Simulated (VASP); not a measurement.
# Optical response with local fields: no orbital derivatives for the long-wave limit

LOPTICS writes the orbitals' derivatives to WAVEDER, and the response at long wavelengths is built from them.

Each of these inputs has this fault, where another one for the same material works. The last column compares the two results.

| Material | What happens |
|---|---|
| BN, F-43m (no. 216) | ε at zero frequency, electronic 1 in place of 4.597 |
| GaAs, F-43m (no. 216) | ε at zero frequency, electronic 1 in place of 40.68 |
| Si, Fd-3m (no. 227) | ε at zero frequency, electronic 1 in place of 15.26 |
| ZrS₂, P-3m1 (no. 164) | ε at zero frequency, electronic 1 in place of 9.595 |
| NaH, Fm-3m (no. 225) | ε at zero frequency, electronic 1 in place of 2.859 |
| CaO, Fm-3m (no. 225) | ε at zero frequency, electronic 1 in place of 3.6 |
| CdTe, F-43m (no. 216) | ε at zero frequency, electronic 1 in place of 11.31 |

The input for BN that works:

INCAR.step1:
```
SYSTEM = BN
EDIFF = 1E-8
ENCUT = 420
ISMEAR = 0
KPAR = 4
LASPH = .True.
LCHARG = .False.
LWAVE = .True.
PREC = Accurate
SIGMA = 0.02
```

INCAR.step2, as INCAR.step1 but for:
```
- EDIFF = 1E-8
+ ALGO = Exact
+ EDIFF = 1E-7
+ ISTART = 1
+ LOPTICS = .True.
+ NBANDS = 36
+ NEDOS = 2000
+ NELM = 1
```

INCAR.step3:
```
SYSTEM = BN
ALGO = CHI
CSHIFT = 0.3
ENCUT = 420
ENCUTGW = 100
ISMEAR = 0
ISTART = 1
KPAR = 4
LASPH = .True.
LCHARG = .False.
LRPA = .True.
LWAVE = .False.
NBANDS = 36
NOMEGA = 80
PREC = Accurate
SIGMA = 0.02
```

KPOINTS:
```
Automatic mesh
0
Gamma
  6 6 6
  0 0 0
```

POSCAR:
```
BN
1.0
    0.0000000000      1.8130010000      1.8130010000
    1.8130010000      0.0000000000      1.8130010000
    1.8130010000      1.8130010000      0.0000000000
N B
1 1
Direct
    0.2500000000      0.2500000000      0.2500000000
    0.0000000000      0.0000000000      0.0000000000
```

Commands (each step's output is kept before the next begins):
```
cat potpaw_PBE.64/N_GW/POTCAR potpaw_PBE.64/B_GW/POTCAR > POTCAR
cp INCAR.step1 INCAR
mpirun -np 4 vasp_std > vasp.out
cp INCAR.step2 INCAR
mpirun -np 4 vasp_std > vasp.out
cp INCAR.step3 INCAR
mpirun -np 4 vasp_std > vasp.out
```

Changes against the working input:
```
(step 2)
- LOPTICS = True
```

The working inputs serve as the yardstick here. Their own meshes and cutoffs needn't be converged.

Time and hardware: 21 timed runs behind this (inputs of 2 to 3 atoms) took 5.6 s to 72 min of wall time each (median 48 s), on 4 MPI ranks of various AMD EPYC and Intel Xeon processors. The hosts were shared, so the times are rough.
